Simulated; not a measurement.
LuAs:

```
CELL_PARAMETERS angstrom
0.00000 2.83819 2.83819
2.83819 0.00000 2.83819
2.83819 2.83819 0.00000
ATOMIC_POSITIONS crystal
Lu 0.50000 0.50000 0.50000
As 0.00000 0.00000 0.00000
```

The cell is a database's computed one.

Base run:

| Item | Value |
| --- | --- |
| Program | unnamed code |
| Functional | LDA |
| Potentials or basis | built-in PAW |
| Cutoff | 420 eV (not typed: the program's choice for these potentials) |
| k mesh | 8 × 8 × 8 |
| Occupations | fermi-dirac, width 0.05 eV |
| Spin | no spin polarisation |

Its results: band gap on the k mesh none (metal or under the smearing width); pressure -5.5 GPa.

Task: The run is repeated on the same cell with these changes: functional from LDA to PBEsol; spin from no spin polarisation to spin-orbit coupling, no magnetisation; potential files from those of the base run to others of the same set. What comes out?

Result: Band gap on the k mesh none (metal or under the smearing width); pressure -3.1 GPa.

Several settings changed at once, so the effect can't be laid on one alone.

Caveats: the PAW data sets come from PBE, with cores solved anew for the run's functional, which leaves a small shift of forces and pressure; spin-orbit coupling is left out, which moves the levels of the heavy elements (some runs).

Wall time of the runs with 2 atoms in the input: LDA band structure, 6.7 s; PBEsol band structure with spin-orbit coupling, 71 s. They ran on 2 threads of Arm Neoverse N1. Launch command: `dft run input.yaml --threads 2 --pin off --max-ram 5632MiB --backend cpu --events-out ev --progress --plain --runs-dir out`. Each time covers all that its run computed. The hosts were shared, and the program was a development build.
